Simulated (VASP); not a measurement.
# YAs under changes of volume

One of the cells (25.006 Å³/atom); the others are scaled copies at fixed shape and fractional positions:

```
Y As
1.0
     0.00000    2.92424    2.92424
     2.92424    0.00000    2.92424
     2.92424    2.92424    0.00000
Y As
1 1
Direct
  0.50000 0.50000 0.50000
  0.00000 0.00000 0.00000
```

* Program: VASP 6.6.1
* Functional: PBE
* Potentials or basis: VASP PAW PBE potentials, release 64 (Y_sv, As)
* Cutoff: 520 eV
* k mesh: 8 × 8 × 8
* Occupations: fermi-dirac, width 0.05 eV
* Spin: no spin polarisation

```csv
volume (Å³/atom),energy over the lowest point (meV/atom),pressure (GPa)
23.044,29.51,6.2
23.535,13.80,4.1
24.025,4.02,2.3
25.006,0.00,-0.9
25.496,4.74,-2.2
25.986,?,?
```

**Question.** What does the run at 25.986 Å³/atom give?

**Answer.** Energy over the lowest point 13.39 meV/atom; pressure -3.4 GPa.

Worked out: A Birch-Murnaghan fit of order 3 (a polynomial in V^(-2/3)) to the other rows has its minimum at 24.72 Å³/atom with B0 = V·E''(V) = 76 GPa and B' = 4.2. It gives 13.42 meV/atom at 25.986 Å³/atom, against the run's 13.39, and -dE/dV = -3.4 GPa, against -3.4.

Energies are extrapolated to zero smearing.

Cost: 6 timed runs behind this (PBE equation of state; inputs of 2 atoms) needed 23 to 26 s of wall time each (median 24 s), on one MPI rank of Intel Xeon Platinum 8488C (Sapphire Rapids). Launch command: `mpirun -np 1 vasp_std > vasp.out`. The hosts were shared with other jobs.
